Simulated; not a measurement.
Crystal: CaMn2P2.

```
CELL_PARAMETERS angstrom
3.79455 0.00000 0.00000
-1.89728 3.28618 0.00000
0.00000 0.00000 6.78174
ATOMIC_POSITIONS crystal
Mn 0.66667 0.33333 0.38335
Mn 0.33333 0.66667 0.61665
Ca 0.00000 0.00000 0.00000
P 0.33333 0.66667 0.28199
P 0.66667 0.33333 0.71801
```

The cell is a database's computed one.

Base run:

```yaml
Program: an electronic-structure code
Functional: PBEsol
Potentials_or_basis: built-in PAW
Cutoff: "420 eV (not typed: the program's choice for these potentials)"
k_mesh: 6 × 6 × 3
Occupations: fermi-dirac, width 0.05 eV
Spin: collinear spin, ferrimagnetic start
Starting_moments: "[4.0, -2.0, 0.0, 0.0, 0.0] μB"
```

Its results: band gap on the k mesh none (metal or under the smearing width); pressure -1.0 GPa; largest force 0.302 eV/Å.

Question: The run is repeated on the same cell with these changes: spin from collinear spin, ferrimagnetic start to no spin polarisation. What comes out?

Answer: Band gap on the k mesh none (metal or under the smearing width); pressure -9.6 GPa; largest force 1.192 eV/Å.

Caveats: the PAW data sets come from PBE, with cores solved anew for the run's functional, which leaves a small shift of forces and pressure; forces of over 1 eV/Å show positions far from the minimum, so gaps and moduli don't describe the material at rest (some runs).

Run times: of two timed runs behind this (PBEsol single point; inputs of 5 atoms), the shorter took 1.5 s of wall time and the longer 9.8 s, on 2 threads of Arm Neoverse V2. Launch command: `dft run input.yaml --threads 2 --pin off --max-ram 5632MiB --backend cpu --events-out ev --progress --plain --runs-dir out`. The hosts were shared, so the times are rough. The program was a development build.
